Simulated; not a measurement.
**Tuning gaps by epitaxial strain**

Plane-wave DFT, PBE, scalar-relativistic PAW potentials, cutoff 420 eV, no spin-orbit coupling; no spin polarisation. Equal strain along a and b of the conventional cell, c and the atoms relaxed; gaps sought over the whole zone.

```csv
crystal,strain: gap (eV)
AlP (F-43m),-3.0 %: 1.367; -2.0 %: 1.458; -1.0 %: 1.547; +0.0 %: 1.632; +1.0 %: 1.526; +2.0 %: 1.426; +3.0 %: 1.331
AlAs (P6_3mc),-3.0 %: 1.448; -2.0 %: 1.545; -1.0 %: 1.626; +0.0 %: 1.695; +1.0 %: 1.538; +2.0 %: 1.310; +3.0 %: 1.084
ZnS (P6_3mc),-3.0 %: 2.071; -2.0 %: 2.092; -1.0 %: 2.093; +0.0 %: 2.081; +1.0 %: 2.052; +2.0 %: 1.961; +3.0 %: 1.867
SiC (F-43m),-3.0 %: 1.067; -2.0 %: 1.172; -1.0 %: 1.273; +0.0 %: 1.373; +1.0 %: 1.214; +2.0 %: 1.063; +3.0 %: 0.920
AlN (P6_3mc),-4.5 %: 4.438; -3.0 %: 4.410; -1.5 %: 4.333; +0.0 %: 4.034; +1.5 %: 3.735; +3.0 %: 3.445; +4.5 %: 3.168
```

**Question.** What are the slopes on either side of zero strain, and why can they differ?

**Answer.** AlP (F-43m) +85 and -106; AlAs (P6_3mc) +69 and -157; ZnS (P6_3mc) -12 and -29; SiC (F-43m) +100 and -159; AlN (P6_3mc) -199 and -199 meV per % (over the first step on the compressive side, then on the tensile side; a positive slope means the gap grows as the plane is stretched). The slope drops from the first side to the second in AlP (F-43m), AlAs (P6_3mc), ZnS (P6_3mc), SiC (F-43m). The gap is the smallest distance between any valence top and conduction valley, so its slope drops where another pair takes over. In AlP (F-43m), SiC (F-43m) the shear part of the strain lowers the cubic symmetry and splits a degenerate band edge or a set of equal valleys, and whichever member moves into the gap sets it on each side of zero. In AlAs (P6_3mc), ZnS (P6_3mc) the strain keeps the symmetry, so nothing splits at zero; most likely two bands or valleys cross within a step of it. Relaxations kept the strained cell's symmetry, so distortions at large strain weren't sought, and coherent films seldom hold more than 2 to 3 %. Splitting by shear is how strain cuts scattering and transport mass in Si and Ge channels; masses under strain weren't computed. The slope of one pair of band edges is as a rule more reliable than the Kohn–Sham gap, while the strain at which pairs cross shifts with the functional.

Cost: about 11 core-minutes for the runs cited, on Intel Xeon Platinum 8559C (Emerald Rapids), Intel Xeon Processor @ 2.70GHz, AMD EPYC 9R45 (Zen 5) and other processors (shared hosts).